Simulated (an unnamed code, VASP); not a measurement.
# Al35WN36 (W_Al): VASP beside the unnamed code

Aim: how closely do two programs agree when they are given the same cell, functional and k mesh? The cell is taken from a series of runs on this material, whose earlier steps may have relaxed, scaled, displaced or heated it; both programs get it as it stands.

Program: the unnamed code. Level of theory: plane waves, with VASP 6.6.1 beside it; r2SCAN. Results are calculated unless marked as measured.

### Step 1. Set-up

The cell holds 72 atoms: 35 Al, 36 N and 1 W. Cell: a = 9.320 Å, b = 9.320 Å, c = 9.956 Å, α = 90.0°, β = 90.0°, γ = 120.0°. It derives from AlN (AlN (P6_3mc)). Nearest the centre at fractional (0.444, 0.556, 0.500): W72 at 0.17 Å, N55 at 1.90 Å, N56 at 2.01 Å, N40 at 2.02 Å, N52 at 2.02 Å, N53 at 2.98 Å, Al22 at 3.09 Å, Al7 at 3.09 Å.

As a file:

```cif
data_structure
_symmetry_space_group_name_H-M 'P 1'
_symmetry_Int_Tables_number 1
_cell_length_a 9.3196
_cell_length_b 9.3196
_cell_length_c 9.9565
_cell_angle_alpha 90.000
_cell_angle_beta 90.000
_cell_angle_gamma 120.000
_cell_volume 748.91
loop_
_atom_site_label
_atom_site_type_symbol
_atom_site_fract_x
_atom_site_fract_y
_atom_site_fract_z
_atom_site_occupancy
Al1 Al 0.22183 0.11052 0.24955 1
Al2 Al 0.10575 0.21625 0.50198 1
Al3 Al 0.22157 0.11022 0.75073 1
Al4 Al 0.11030 0.22070 0.99934 1
Al5 Al 0.21566 0.44102 0.24488 1
Al6 Al 0.10626 0.55637 0.50225 1
Al7 Al 0.22060 0.44341 0.75166 1
Al8 Al 0.11036 0.55597 0.99923 1
Al9 Al 0.22174 0.77759 0.24951 1
Al10 Al 0.11071 0.88866 0.49997 1
Al11 Al 0.22163 0.77776 0.75081 1
Al12 Al 0.11078 0.88859 0.00044 1
Al13 Al 0.55530 0.11065 0.24921 1
Al14 Al 0.44314 0.21569 0.50232 1
Al15 Al 0.55617 0.11115 0.75107 1
Al16 Al 0.44340 0.22058 0.99922 1
Al17 Al 0.55859 0.44076 0.24458 1
Al18 Al 0.55603 0.44334 0.75175 1
Al19 Al 0.44419 0.55521 0.00254 1
Al20 Al 0.55834 0.78371 0.24490 1
Al21 Al 0.44300 0.89311 0.50227 1
Al22 Al 0.55599 0.77881 0.75166 1
Al23 Al 0.44338 0.88901 0.99924 1
Al24 Al 0.88858 0.11078 0.24933 1
Al25 Al 0.77758 0.22178 0.49996 1
Al26 Al 0.88819 0.11120 0.75103 1
Al27 Al 0.77748 0.22189 0.00032 1
Al28 Al 0.88870 0.44406 0.24921 1
Al29 Al 0.78364 0.55620 0.50232 1
Al30 Al 0.88825 0.44321 0.75107 1
Al31 Al 0.77881 0.55599 0.99923 1
Al32 Al 0.88884 0.77756 0.24956 1
Al33 Al 0.78315 0.89363 0.50201 1
Al34 Al 0.88915 0.77778 0.75073 1
Al35 Al 0.77867 0.88908 0.99934 1
N36 N 0.22222 0.11193 0.44096 1
N37 N 0.11033 0.22032 0.18969 1
N38 N 0.22148 0.11050 0.94055 1
N39 N 0.11082 0.22176 0.69126 1
N40 N 0.20648 0.43673 0.43728 1
N41 N 0.11038 0.55591 0.18947 1
N42 N 0.22273 0.44472 0.94258 1
N43 N 0.11095 0.55501 0.69145 1
N44 N 0.22204 0.77735 0.44092 1
N45 N 0.11092 0.88844 0.19131 1
N46 N 0.22149 0.77788 0.94056 1
N47 N 0.11095 0.88841 0.69006 1
N48 N 0.55571 0.11093 0.43995 1
N49 N 0.44349 0.22009 0.18948 1
N50 N 0.55549 0.11110 0.94066 1
N51 N 0.44440 0.22162 0.69146 1
N52 N 0.56313 0.43615 0.43714 1
N53 N 0.44441 0.55494 0.19981 1
N54 N 0.55469 0.44470 0.94261 1
N55 N 0.44444 0.55500 0.69067 1
N56 N 0.56268 0.79294 0.43733 1
N57 N 0.44340 0.88894 0.18948 1
N58 N 0.55464 0.77665 0.94257 1
N59 N 0.44439 0.88845 0.69146 1
N60 N 0.88831 0.11106 0.43992 1
N61 N 0.77766 0.22169 0.19092 1
N62 N 0.88826 0.11112 0.94069 1
N63 N 0.77767 0.22172 0.69027 1
N64 N 0.88843 0.44366 0.43994 1
N65 N 0.77929 0.55592 0.18950 1
N66 N 0.88828 0.44387 0.94066 1
N67 N 0.77774 0.55493 0.69147 1
N68 N 0.88743 0.77713 0.44098 1
N69 N 0.77904 0.88904 0.18969 1
N70 N 0.88887 0.77788 0.94055 1
N71 N 0.77764 0.88857 0.69129 1
W72 W 0.44459 0.55482 0.48256 1
```

### Step 2. The unnamed code: single point, r2SCAN

The unnamed code runs on its PAW soft_1 files.

A single point takes one fixed geometry, so differences don't come from the geometry; what else differs is listed under the comparison.

File input.yaml:

```yaml
crystal:
  checkpoint: "../qp1_M2.relax.run"
  host: checkpoint
basis:
  ecutwfc: 500
  xc_grid: 2
hamiltonian:
  xc: r2scan
  pseudopotentials: { kind: paw, paw: { folder: soft_1 } }
kpoints:
  mp_grid: { grid: [2, 2, 2], shift: [0.5, 0.5, 0.5] }
scf:
  occupations: { method: fermi_dirac, width: 0.01 }
  max_iter: 60
output:
  forces: true
  eigenvalues: true
  charged_corrections: { defect_position: [0.444444, 0.555556, 0.499602] }
checkpoint:
  read: "../qp1_M2.relax.run"
  write: "../qp1_M2.point_neutral.run"
  compress: false
  write_wavefunctions: false
  write_every: 100000
magnetization:
  spin_polarized: true
  initial_magnetization: 1
  spin_locking: { lock_magnetization: hard }
```

Started as:

```bash
$ dft run input.yaml --threads 8 --pin off --max-ram 15073MiB --backend cpu --events-out ev --progress --plain --runs-dir out
```

Numbers of over 12 decimals in the logs are rounded to 6 here.

Output:

```text
Warning: This run holds its total moment fixed (magnetization.spin_locking.lock_magnetization: hard) and mixes its density by anderson or broyden (scf.mixing.algorithm, typed or taken by auto). Slabs with a fixed moment have converged under broyden above another state at the same moment, at the default mixing steps and at smaller ones, and under scf.lower_state_search: standard, light or off a state that such a mixer [...]
checkpoint.read: neither the saved density nor the saved orbitals are used: the state is of another total charge, and does not settle where this run's electrons and spins go. The run starts from its atoms. Which states do: the manual's quickstart, A charge series.
crystal.checkpoint: the structure is that of <dir>, a `relax` run, at its step 7: its result, under r2scan at a charge of 1 e; 72 atoms read, 1 with a starting moment; this deck's charge is 0 e; no density is read with it (checkpoint.read); crystal.structure_sha256 for this input is
Engine: dft, aarch64-unknown-linux-gnu
Pseudopotentials: kind: paw
Pseudopotential: Al, paw, valence charge 3, recommended cutoff 500 eV (meta_gga), soft_1/Al.paw
Pseudopotential: N, paw, valence charge 5, recommended cutoff 500 eV (meta_gga), soft_1/N.paw
Pseudopotential: W, paw, valence charge 14, recommended cutoff 500 eV (meta_gga), soft_1/W.paw
Functional definition: r2SCAN
  parameter k0 = 0.174
  parameter k1 = 0.065
  parameter a1 = 4.9479
  exchange = r2scan_x(k0 = k0, k1 = k1, a1 = a1)
  correlation = r2scan_c
Crystal: 72 atoms, lattice volume = 748.907 Å³
Basis set: ecut = 500 eV, 18913 PW (Γ), exchange–correlation on 144×144×150 points (8 copies of the dense FFT grid, shifted against one another)
Bands: 222, of which v1, the nominal top of the filled ones, is band 150 counted from 1 (149 counted from 0)
Symmetry: 1 space group operations
Space group: P1 (ITA 1), of the structure as read, at distance tolerance 9.1e-5 Å
Magnetic group: BNS 1.1 (UNI 1), of the structure as read, at distance tolerance 9.1e-5 Å
k-points: 4 of 8 (time reversal used)
Non-local potential: Al, projectors of the file, l = 0: 2, l = 1: 2, l = 2: 1
Non-local potential: N, projectors of the file, l = 0: 2, l = 1: 2, l = 2: 1
Non-local potential: W, projectors of the file, l = 0: 3, l = 1: 2, l = 2: 2, l = 3: 1
PAW form: soft (Blöchl's): semilocal exchange-correlation on the pseudo side does not see the compensation charge
PAW frozen core: Al, regenerated for the run's functional (the file was generated under x = pbe(κ = 0.804, μ = 0.219515), c = pbe(β = 0.066725))
PAW frozen core: N, regenerated for the run's functional (the file was generated under x = pbe(κ = 0.804, μ = 0.219515), c = pbe(β = 0.066725))
PAW frozen core: W, regenerated for the run's functional (the file was generated under x = pbe(κ = 0.804, μ = 0.219515), c = pbe(β = 0.066725))
PAW one-centre angular grid: Al, 302 points (default); XC on 160 Gauss nodes
PAW one-centre angular grid: N, 302 points (default); XC on 160 Gauss nodes
PAW one-centre angular grid: W, 590 points (default); XC on 160 Gauss nodes
Initial density: superposition of atomic densities (chi_scale 0.1, normalization cell, long waves kept (reshape's long-wave potential 0.05 eV rms))
Starting moments: Σ|m| = 3 μB on 72 of 72 sites
Initial wavefunctions: pseudopotential atomic-orbital guess
Functional: x = r2scan, c = r2scan; τ floored in thin density (d = 2e-4 eV/Å³)
SCF iter   1: F=—  HF=-42972.514053 eV  |F-HF|=—  |Δ(HF+E_count)|=         —  Δρ=4.31e-2 (↑4.31e-2 ↓4.24e-2)  dr2=6.61e1  dr2_τ=2.28e0  dr2_m=1.40e-1  M=1.000 μB ∫|m|=2.176 μB  β_m=1.00  ethr=3.10e-3  ⟨swp⟩=5.9  Hψ=7090  notcnv=0  defer=337
preconditioner: auto → Resta (q_TF=auto, 2.341 Å⁻¹)  ε∞=3.9  [insulator: Δε(μ)=0.025 eV  Ē_g=13.620 eV  σ=0.010 eV  W_gap=0.54  n_scr=162 (ndim 8)  ℏωp=23.1 eV  f_vac=0.000  D(μ)=13.67/eV (n_scr^D=70)  ε∞_Penn≈3.9]
spin=Collinear: Resta preconditioning applied to the charge; magnetization (m = ρ↑ − ρ↓) channel mixes plain (no charge-response kernel on spin).
SCF iter   2: F=—  HF=-43115.997689 eV  |F-HF|=—  |Δ(HF+E_count)|=    1.43e2  Δρ=3.16e-2 (↑3.16e-2 ↓3.12e-2)  dr2=3.63e1  dr2_τ=7.34e-2  dr2_m=1.45e-2  M=1.000 μB ∫|m|=2.192 μB  β_m=1.00  ethr=3.10e-3  ⟨swp⟩=2.0  Hψ=3230  notcnv=0  defer=534  κ⁻¹=1.0e0(r=1)
[...]
atom  66  Al    -0.69364501    -0.55251267    -0.06649956
  atom  67  N      0.35321991     0.13644399    -0.06413371
  atom  68  N      0.11023233     0.10376977    -0.23689896
  atom  69  Al    -0.19473267    -0.11441806    -0.16984064
  atom  70  Al    -0.11760661    -0.04362452     0.01862024
  atom  71  N      0.12250349     0.00854734     0.05554676
  atom  72  N      0.12295715     0.28333781     0.27142474
  max |Σ_I F_I| component: 3.24e-2 eV/Å
--- Band table (eV; the first three rows and the last of 8) ---
  k-point 0 ↑: bands = [... 146 lower, 6.8122, 6.9189, 10.7253, 11.1790, 12.2476, 12.4190, 12.8120, 13.1776, ... 68 higher]
  k-point 1 ↑: bands = [... 146 lower, 6.8120, 6.9186, 10.7255, 11.1787, 12.2455, 12.4219, 12.8116, 13.1773, ... 68 higher]
  k-point 2 ↑: bands = [... 146 lower, 6.8941, 6.9449, 10.6599, 11.1553, 12.2689, 12.5521, 12.6571, 12.9098, ... 68 higher]
  k-point 3 ↓: bands = [... 146 lower, 6.8821, 6.9450, 11.6393, 12.1184, 12.4056, 12.6838, 12.7119, 13.0251, ... 68 higher]
```

Elapsed: 27 min, on 8 threads of Arm Neoverse V1, shared host; peak memory 9.6 GiB.

### Step 3. VASP: single point, r2SCAN

The same cell, functional, mesh and smearing now go to VASP, with its own data sets.

Lines of VASP's logs that name or quote its potential files are left out.

File INCAR:

```
SYSTEM = Al35WN36
PREC = Accurate
ENCUT = 580
EDIFF = 1E-06
NELM = 200
ISMEAR = -1
SIGMA = 0.01
LREAL = Auto
ALGO = Normal
METAGGA = R2SCAN
LASPH = .TRUE.
NBANDS = 200
ISPIN = 2
MAGMOM = -0 0 -0 0 0 0 -0 -0 0 -0 0 -0 0 0 -0 -0 0 0 -0 0 0 -0 -0 -0 0 -0 -0 0 0 -0 0 -0 0 -0 0 -0 0 0 0 0.01 0 -0 0 -0 -0 0 -0 0 0 -0 -0 0.05 0 0 0.01 0.02 -0 -0 0 -0 -0 -0 0 0 0 -0 -0 -0 0 0 0 0.42
LMAXMIX = 4
LORBIT = 11
LWAVE = .FALSE.
LCHARG = .FALSE.
ISIF = 2
ISYM = 0
NUPDOWN = 1
GGA_COMPAT = .FALSE.
LMIXTAU = .TRUE.
KPAR = 4
```

File POSCAR:

```
Al35WN36
1.0
    9.3195655359      0.0000000860      0.0000000000
   -4.6597828424      8.0709804634      0.0000000000
    0.0000000000      0.0000000000      9.9564777190
Al N W
35 36 1
Direct
    0.2218293011      0.1105236333      0.2495510194
    0.1057549604      0.2162490622      0.5019825638
    0.2215715590      0.1102198141      0.7507330345
    0.1102957805      0.2206981281      0.9993414518
    0.2156608989      0.4410218777      0.2448776907
    0.1062613126      0.5563736946      0.5022546868
    0.2206027024      0.4434065474      0.7516600988
    0.1103575938      0.5559690502      0.9992338203
    0.2217427673      0.7775921755      0.2495095255
    0.1107099341      0.8886558176      0.4999742433
    0.2216264162      0.7777602344      0.7508110747
    0.1107763343      0.8885914859      0.0004403234
    0.5552989494      0.1106512971      0.2492061833
    0.4431416133      0.2156876883      0.5023177649
    0.5561670758      0.1111487068      0.7510719903
    0.4433956369      0.2205801230      0.9992208599
    0.5585911267      0.4407607038      0.2445769048
    0.5560325665      0.4433384431      0.7517538693
    0.4441852249      0.5552057310      0.0025393893
    0.5583416082      0.7837133690      0.2448967157
    0.4429975148      0.8931128411      0.5022680472
    0.5559940614      0.7788076401      0.7516579663
    0.4433800064      0.8890065609      0.9992373624
    0.8885817159      0.1107808265      0.2493328048
    0.7775809709      0.2217845686      0.4999615177
    0.8881930603      0.1112008697      0.7510339577
    0.7774845321      0.2218853848      0.0003217213
    0.8887028987      0.4440566482      0.2492056990
    0.7836441698      0.5562029450      0.5023165499
    0.8882517199      0.4432119584      0.7510679162
    0.7788079718      0.5559903635      0.9992304816
    0.8888436813      0.7775558060      0.2495608577
    0.7831469113      0.8936329088      0.5020148051
    0.8891474663      0.7777815152      0.7507318731
    0.7786748087      0.8890785105      0.9993381342
    0.2222243261      0.1119254678      0.4409615935
    0.1103272873      0.2203215266      0.1896898806
    0.2214843878      0.1105015829      0.9405524650
    0.1108243179      0.2217593776      0.6912634529
    0.2064799767      0.4367333983      0.4372783245
    0.1103823519      0.5559105279      0.1894728628
    0.2227285554      0.4447208618      0.9425791024
    0.1109539137      0.5550105334      0.6914508352
    0.2220360470      0.7773451423      0.4409203419
    0.1109210326      0.8884446592      0.1913084548
    0.2214900999      0.7778750147      0.9405612528
    0.1109523978      0.8884088457      0.6900598842
    0.5557051231      0.1109272621      0.4399496296
    0.4434943792      0.2200893018      0.1894780972
    0.5554944102      0.1110953442      0.9406644159
    0.4444030122      0.2216155148      0.6914637336
    0.5631315165      0.4361522615      0.4371425661
    0.4444139161      0.5549400042      0.1998069513
    0.5546909332      0.4446953624      0.9426109540
    0.4444446298      0.5549988991      0.6906727484
    0.5626849827      0.7929357337      0.4373347361
    0.4434004798      0.8889414477      0.1894798254
    0.5546390595      0.7766492236      0.9425679991
    0.4443939580      0.8884497540      0.6914642886
    0.8883128538      0.1110606997      0.4399238248
    0.7776576389      0.2216947339      0.1909221692
    0.8882597204      0.1111152168      0.9406877157
    0.7776678900      0.2217164613      0.6902686104
    0.8884266920      0.4436622978      0.4399447736
    0.7792897132      0.5559153874      0.1894955991
    0.8882771424      0.4438684186      0.9406586765
    0.7777401288      0.5549281637      0.6914653283
    0.8874273352      0.7771262253      0.4409800111
    0.7790380122      0.8890435560      0.1896894773
    0.8888664837      0.7778781965      0.9405513355
    0.7776402697      0.8885660908      0.6912897297
    0.4445885062      0.5548157969      0.4825591936
```

File KPOINTS:

```
Points of the shifted mesh
8
Reciprocal
 0.2500000000  0.2500000000  0.2500000000 1
 0.2500000000  0.2500000000  0.7500000000 1
 0.2500000000  0.7500000000  0.2500000000 1
 0.2500000000  0.7500000000  0.7500000000 1
 0.7500000000  0.2500000000  0.2500000000 1
 0.7500000000  0.2500000000  0.7500000000 1
 0.7500000000  0.7500000000  0.2500000000 1
 0.7500000000  0.7500000000  0.7500000000 1
```

Potentials, in the order of the species: Al, N and W (PBE family, release 64).

Started as:

```bash
$ mpirun -np 8 vasp_std
```

Output:

```text
[banner, memory and clock lines left out]
running    8 mpi-ranks, on    1 nodes
[...]
|                                                                             |
|           W    W    AA    RRRRR   N    N  II  N    N   GGGG   !!!           |
|           W    W   A  A   R    R  NN   N  II  NN   N  G    G  !!!           |
|           W    W  A    A  R    R  N N  N  II  N N  N  G       !!!           |
|           W WW W  AAAAAA  RRRRR   N  N N  II  N  N N  G  GGG   !            |
|           WW  WW  A    A  R   R   N   NN  II  N   NN  G    G                |
|           W    W  A    A  R    R  N    N  II  N    N   GGGG   !!!           |
|                                                                             |
|     For optimal performance we recommend to set                             |
|       NCORE = 2 up to number-of-cores-per-socket                            |
|     NCORE specifies how many cores store one orbital (NPAR=cpu/NCORE).      |
|     This setting can greatly improve the performance of VASP for DFT.       |
[...]
|                                                                             |
|     You enforced a specific xc type in the INCAR file but a different       |
|     [... a line on the potential file left out ...]
|     I HOPE YOU KNOW WHAT YOU ARE DOING!                                     |
|                                                                             |

 LDA part: xc-table for (None), standard interpolation
 POSCAR, INCAR and KPOINTS ok, starting setup
[...]
entering main loop
       N       E                     dE             d eps       ncg     rms          rms(c)
DAV:   1     0.114506569998E+04    0.11451E+04   -0.14948E+05  6400   0.149E+03
DAV:   2    -0.734157040264E+03   -0.18792E+04   -0.17972E+04  8024   0.303E+02
DAV:   3    -0.884442296310E+03   -0.15029E+03   -0.14833E+03  7824   0.918E+01
DAV:   4    -0.887471943371E+03   -0.30296E+01   -0.30058E+01  7664   0.144E+01
[...]
DAV:  21    -0.729525462982E+03    0.25987E-05   -0.13180E-06  4528   0.247E-03    0.267E-03
DAV:  22    -0.729525464361E+03   -0.13791E-05   -0.14209E-06  4120   0.225E-03    0.231E-03
DAV:  23    -0.729525464563E+03   -0.20201E-06   -0.56386E-07  3776   0.103E-03
   1 F= -.72952546E+03 E0= -.72952546E+03  d E =-.776652E-10  mag=     1.0000
```

OUTCAR, selected parts (step 3):

```text
  FREE ENERGIE OF THE ION-ELECTRON SYSTEM (eV)
  ---------------------------------------------------
  free  energy   TOTEN  =      -729.5254645631 eV

  energy  without entropy=     -729.5254645630  energy(sigma->0) =     -729.52546456

 magnetization (x)
# of ion       s       p       d       tot
------------------------------------------
    1        0.000   0.000   0.000   0.000
    2        0.003   0.004   0.000   0.007
    3       -0.000   0.000   0.000   0.000
    4       -0.000  -0.000   0.000  -0.000
    5        0.003   0.001   0.000   0.004
    6        0.003   0.003   0.000   0.006
    7        0.001   0.001   0.000   0.002
    8        0.000   0.000   0.000   0.000
    9       -0.000  -0.000   0.000  -0.000
   10       -0.000  -0.000   0.000  -0.000
   11       -0.000   0.000   0.000  -0.000
   12       -0.000  -0.000   0.000  -0.000
   13       -0.000  -0.000   0.000  -0.000
[...]
--------------------------------------------------
tot          0.031   0.068   0.872   0.970
```

The cell holds one magnetic atom, so no antiferromagnetic order fits into it.

### Step 4. Comparison

Known differences besides the potentials themselves: VASP starts from the moments at which the unnamed code ended; VASP keeps PBE cores, the unnamed code makes them for the functional; the data sets hold 299 valence electrons in the unnamed code (on its PAW soft_1 files) and 291 in VASP; the cutoff is 500 eV in the unnamed code and 580 eV in VASP (PREC = Accurate, projectors in real space); site moments are counted in spheres of each program's own size. Total energies have different zeros and are not compared.

The two programs side by side:

```
                             quantity  unnamed  VASP  difference
total moment, fixed by the input (μB)    1.00  1.00        0.00
                   moment on W72 (μB)    0.42  0.86       -0.45
```

Forces on 7 of the 72 atoms, those with the largest forces and the largest differences (eV/Å; atoms numbered as in POSCAR):

```
atom         unnamed x, y, z            VASP x, y, z
 Al7    0.714, 0.179, -0.517    0.575, 0.519, -0.438
Al22   0.228, -0.717, -0.505  -0.154, -0.761, -0.431
 N40  -1.724, -0.706, -0.249  -1.087, -1.028, -0.231
 N52   0.976, -0.604, -0.106   1.999, -1.166, -0.304
 N55    -0.084, 0.026, 1.725    0.047, -0.031, 1.799
 N56   -0.292, 1.741, -0.256    0.330, 1.419, -0.229
 W72   1.222, -0.501, -1.200   -1.367, 0.851, -1.093
```

The forces differ by 240 meV/Å r.m.s., which is 66.7 % of the r.m.s. force of 0.360 eV/Å (both taken over all components). The total moments and the pattern agree; the site moments differ because the programs count them in spheres of different size.

### Step 5. Summary of results

```yaml
r_m_s_force_difference_single_point_r2scan: 67 % of the r.m.s. force
```

**Reading.** The r.m.s. force difference is 67 % of the r.m.s. force (single point, r2SCAN), beyond the 3 % picked in this series as the mark of a large difference. The data sets hold unlike numbers of valence electrons (299 in the unnamed code and 291 in VASP), so part of the differences may come from the potentials. What causes the difference of the single point, r2SCAN pair stays open here. How closely two codes agree says nothing of how well the functional describes the real material.

[Lines on the potential files, build, host, timing and source positions are cut from VASP's logs without a mark.]

[Logs are printed without paths, hosts, clocks, repeated set-up lines and the standing remarks that a program may print on its own settings, such as how far it seeks lower states.]

[Hosts, paths, dates, database ids (printed as entryN), source tags and the programs' standing remarks are cut or masked in the printed files.]

[VASP runs that did not converge can be left out without a line of their own.]
